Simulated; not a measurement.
# What is wrong with this input? (Au)

The input below was meant for crystalline Au, with PBE, plane waves and PAW. Its settings were carried over from an input for a code that works in rydberg.

```yaml
crystal:
  lattice:
    - [1.411309965, -2.555933025, 0.0]
    - [1.411309965, 2.555933025, 0.0]
    - [0.0, 0.0, 4.89316961]
  atoms:
    - { symbol: Au, position: [0.66532797, 0.33467203, 0.25] }
    - { symbol: Au, position: [0.33467203, 0.66532797, 0.75] }
basis:
  ecutwfc: 25
kpoints:
  mp_grid: { grid: [16, 16, 10] }
hamiltonian:
  xc: pbe
scf:
  occupations: { method: gaussian, width: 0.1 }
output:
  forces: true
  stress: true
  eigenvalues: true
```

Output, shortened:

```text
Error: inconsistent input (basis.ecutwfc, kpoints): the smallest per-k basis holds n_pw = 6 plane waves (k-point 3, counted from 0 among those solved) but the deck needs at least 20 band(s) per channel, and no run solves more bands than the smallest per-k basis has plane waves; raise basis.ecutwfc until the smallest per-k basis, which caps the automatic band count, holds at least 20 plane waves
```

Problem. Name the fault and the cure.

Solution. The fault is a cutoff meant in rydberg typed as eV. A bare number is read in eV; 1 Ry is 13.606 eV. The cure is a cutoff in eV, here the recommended one.

Mended input, as a difference:

```diff
 basis:
-  ecutwfc: 25
+  ecutwfc: 420
```

The mended run converges, with a pressure of 3.16 GPa, a largest force of 0.015 eV/Å, no gap.

This form isn't the element's structure at ambient conditions.